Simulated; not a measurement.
K2Se (started from an entry of an open crystallographic database), relaxed with r2SCAN, was run in a plane-wave code under altered settings. All numbers are computed, without spin polarisation but where a row says otherwise.

```
K Se
1.0
     0.00000    3.84048    3.84048
     3.84048    0.00000    3.84048
     3.84048    3.84048    0.00000
K Se
2 1
Direct
  0.25000 0.25000 0.25000
  0.75000 0.75000 0.75000
  0.00000 0.00000 0.00000
```

The base run's other keys:
```yaml
kpoints:
  mp_grid: { grid: [4, 4, 4] }
hamiltonian:
  xc: hse06
scf:
  occupations: { method: fixed }
  n_extra_bands: 4
```

It takes 14 iterations with 2229 plane waves at 420 eV and 8 k points, and leaves a mean stress of +0.15 GPa. The gap over this mesh is 3.008 eV.

Outcomes, with energy and stress as changes against the base:

| setting | outcome | ΔF (meV/atom) | Δ mean stress (GPa) | gap on the mesh (eV) | iterations |
| --- | --- | --- | --- | --- | --- |
| PBE hybrid, exx coeff 0.4, omega 0.3 1/Å | converged | – | -0.1 | 3.235 | 15 |
| PBE hybrid, exx coeff 0.15, omega 0.5 1/Å | converged | – | +0.2 | 2.385 | 11 |
| PBE hybrid, exx coeff 0.15, omega 0.1 1/Å | converged | – | +0.1 | 2.841 | 11 |
| PBE hybrid, exx coeff 0.1, omega 0.3 1/Å | converged | – | +0.2 | 2.410 | 10 |
| scf.occupations: cold 4 | not converged | – | – | – | 22 |
| basis.ecutwfc: 300 | converged, warned | +16.6 | 0.0 | 3.008 | 12 |

A dash marks a value that wasn't obtained or can't be compared. Stress is positive in compression.

- PBE hybrid, exx coeff 0.4, omega 0.3 1/Å. That is 40 % exact exchange, screened with ω = 0.3 1/Å, against HSE06's 25 % screened at 0.208 1/Å. The mean stress moves by -0.1 GPa and the gap on the mesh by +0.227 eV (to 3.235). Totals of different functionals aren't comparable.
- PBE hybrid, exx coeff 0.15, omega 0.5 1/Å. That is 15 % exact exchange, screened with ω = 0.5 1/Å, against HSE06's 25 % screened at 0.208 1/Å. The mean stress moves by +0.2 GPa and the gap on the mesh by -0.623 eV (to 2.385). Totals of different functionals aren't comparable.
- PBE hybrid, exx coeff 0.15, omega 0.1 1/Å. That is 15 % exact exchange, screened with ω = 0.1 1/Å, against HSE06's 25 % screened at 0.208 1/Å. The mean stress moves by +0.1 GPa and the gap on the mesh by -0.167 eV (to 2.841). Totals of different functionals aren't comparable. The program warns that on this mesh the truncation of the exchange isn't bounded, so part of the change can be an error of the mesh.
- PBE hybrid, exx coeff 0.1, omega 0.3 1/Å. That is 10 % exact exchange, screened with ω = 0.3 1/Å, against HSE06's 25 % screened at 0.208 1/Å. The mean stress moves by +0.2 GPa and the gap on the mesh by -0.598 eV (to 2.410). Totals of different functionals aren't comparable.
- scf.occupations: cold 4. The iterations end on a state that fails one of the program's checks, so there is no result. Error: refused after 3 iterations: little_group_invariance = 7.18e-3 (threshold 2.00e-3); the state that met every other criterion of the hybrid outer loop has lost the crystal's symmetry and is not regaining it fast enough for `scf.exx.max_outer_iter` (outer cycles, not inner-SCF steps) […]
- basis.ecutwfc: 300. 1363 plane waves in place of 2229. The free energy moves by +16.6 meV an atom, the mean stress by 0.0 GPa and the gap on the mesh by 0.000 eV (to 3.008). The basis is too small: these are errors of the cutoff. Warned: cutoff below recommended.

The runs are scalar-relativistic, without spin-orbit coupling.

The program warns that its thresholds are loose for a hybrid's stress.

The meshes of the hybrids are coarse, so their gaps aren't converged to the digits shown.

Cost: 7 timed runs behind this (inputs of 3 atoms; 1 unconverged or failed) lasted 6 to 21 s of wall time each (median 9.8 s), on 4 threads (processor not recorded). For example: HSE06 single point, 9.8 s. Launch command: `dft run input.yaml --threads 4 --pin off --max-ram 3686MiB --backend cpu --events-out ev --progress --plain --runs-dir out`. The program was a development build.
